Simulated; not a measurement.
## ScPt, one cell by several methods

```
Sc Pt
1.0
     3.27000    0.00000    0.00000
     0.00000    3.27000    0.00000
     0.00000    0.00000    3.27000
Sc Pt
1 1
Direct
  0.50000 0.50000 0.50000
  0.00000 0.00000 0.00000
```

Atom numbers follow the list: Sc1, Pt2.

Conventional cell: a = 3.270 Å, b = 3.270 Å, c = 3.270 Å, α = 90.00°, β = 90.00°, γ = 90.00°. Sc (atom 1) is surrounded by 8 Pt at 2.83 Å. Around Pt (atom 2) lie 8 Sc at 2.83 Å.

The cell is COD entry 1537628, as deposited and not checked against the literature; nothing was relaxed.

Spin polarisation is left out, and whether a magnetic state lies lower isn't shown here.

No spin–orbit coupling, which matters for the heavy atoms here.

All numbers are computed: DFT, PBE, PAW with the program's default frozen-core files, scalar-relativistic; DFT, PBE, all-electron PAW with datasets made for the crystal, scalar-relativistic; DFT, PBE, all-electron LAPW, scalar-relativistic.

For PAW: a Γ-centred 10×10×10 k mesh, Fermi–Dirac smearing of 0.05 eV, cutoff 420 eV, no spin polarisation. The crystal-made all-electron datasets (AE datasets) take a cutoff of 260 eV at this cell. LAPW targets a basis error of 0.25 meV/atom. The runs share mesh, smearing and spin set-up. Plane-wave (PAW) pressures include the program's estimate of the Pulay term.

Stress and pressure are positive in compression.

Levels count from the Fermi level.

| quantity | PAW | AE datasets | LAPW |
| --- | --- | --- | --- |
| pressure (GPa) | 4.69 | 4.70 | 4.69 |
| highest filled level at M (eV) | -0.827 | -0.827 | -0.827 |
| lowest empty level at M (eV) | 0.257 | 0.257 | 0.257 |
| highest filled level at X (eV) | -0.132 | -0.133 | -0.133 |
| lowest empty level at X (eV) | 1.160 | 1.159 | 1.159 |

Timing: 3 timed runs behind this (inputs of 2 atoms) needed 17 to 39 s of wall time each, on one thread (processor not recorded). The program was a development build.
